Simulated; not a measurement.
Computed with an electronic-structure code, DFT PBE, scalar-relativistic, plane waves, PAW. Settings: cutoff 420 eV, Γ-centred meshes spaced at most about 0.3 Å⁻¹, and about 0.25 Å⁻¹ or finer for metals (2π included), Gaussian smearing. No spin polarisation.

Each guess is relaxed in cell and atoms at zero pressure, on a coarse mesh first where it starts far from rest and then on a converged one. The steps can't lower the symmetry of the start, but it can rise. Energies are static (0 K, no zero-point motion).

This guess for B5W2 isn't its lowest structure:

```yaml
crystal:
  lattice:
    - [3.71053, 0.00000, 0.00000]
    - [0.00000, 3.71053, 0.00000]
    - [0.00000, 0.00000, 5.77689]
  atoms:
    - { symbol: B, position: [0.50000, 0.00000, 0.59728] }
    - { symbol: B, position: [0.00000, 0.50000, 0.59728] }
    - { symbol: B, position: [0.00000, 0.00000, 0.25938] }
    - { symbol: B, position: [0.50000, 0.50000, 0.42526] }
    - { symbol: B, position: [0.00000, 0.00000, 0.53332] }
    - { symbol: W, position: [0.50000, 0.00000, 0.97258] }
    - { symbol: W, position: [0.00000, 0.50000, 0.97258] }
```

Question: What does it relax into?

Answer: P4mm at 11.4 Å³/atom → P4mm at 9.9 Å³/atom. Conventional cell: a = 3.966 Å, c = 4.394 Å. Around B on a site of symmetry 2mm lie 6 B at 2.14–2.20 Å, 2 W at 2.15–2.24 Å and 4 B at 2.80 Å; B on a site of symmetry 4mm is surrounded by 1 B at 1.71 Å, 4 B at 2.18 Å and 4 W at 2.34 Å; B on a second site of symmetry 4mm is surrounded by 4 B at 2.20 Å and 4 W at 2.31 Å; W is surrounded by 8 B at 2.15–2.45 Å and 4 W at 2.80 Å; 1 more site not described.

```cif
data_structure
_symmetry_space_group_name_H-M 'P4mm'
_symmetry_Int_Tables_number 99
_cell_length_a 3.9656
_cell_length_b 3.9656
_cell_length_c 4.3937
_cell_angle_alpha 90.000
_cell_angle_beta 90.000
_cell_angle_gamma 90.000
_cell_volume 69.09
loop_
_atom_site_label
_atom_site_type_symbol
_atom_site_symmetry_multiplicity
_atom_site_Wyckoff_symbol
_atom_site_fract_x
_atom_site_fract_y
_atom_site_fract_z
_atom_site_occupancy
B1 B 2 c 0.50000 0.00000 0.51114 1
B2 B 1 a 0.00000 0.00000 0.30399 1
B3 B 1 b 0.50000 0.50000 0.29311 1
B4 B 1 a 0.00000 0.00000 0.69424 1
W1 W 2 c 0.50000 0.00000 0.02202 1
```

Question: Compare it with the lowest B5W2 structure at this level.

Answer: It lies 0.44 eV/atom above the lowest of the 4 forms computed, a structure that the Crystallography Open Database (COD) lists. Space group R-3m (No. 166), trigonal, a = 3.096 Å, c = 21.394 Å. B on a site of symmetry 3m is surrounded by 3 B at 1.83 Å, 3 B at 1.96 Å and 4 W at 2.32–2.35 Å; around B on a second site of symmetry 3m lie 3 B at 1.79 Å and 6 W at 2.39–2.46 Å; B on a site of symmetry -3m is surrounded by 6 B at 1.83 Å and 6 W at 2.63 Å; W is surrounded by 10 B at 2.32–2.46 Å and 3 B at 2.63 Å. That form has 8.5 Å³/atom and no gap on its mesh, nor has the guess's end. Counting B atoms around W (those within 1.25 times the shortest such distance or 1.15 times the sum of covalent radii), the guess's end has W 8 and the lowest form has W 13. The guess's end holds B–B pairs (shortest 1.71 Å); the lowest form holds B–B nets (shortest 1.79 Å).

Spin–orbit coupling, which can matter for W, is left out. Some structure types and database cells were kept out of the candidates from the start, so a known form may be missing.
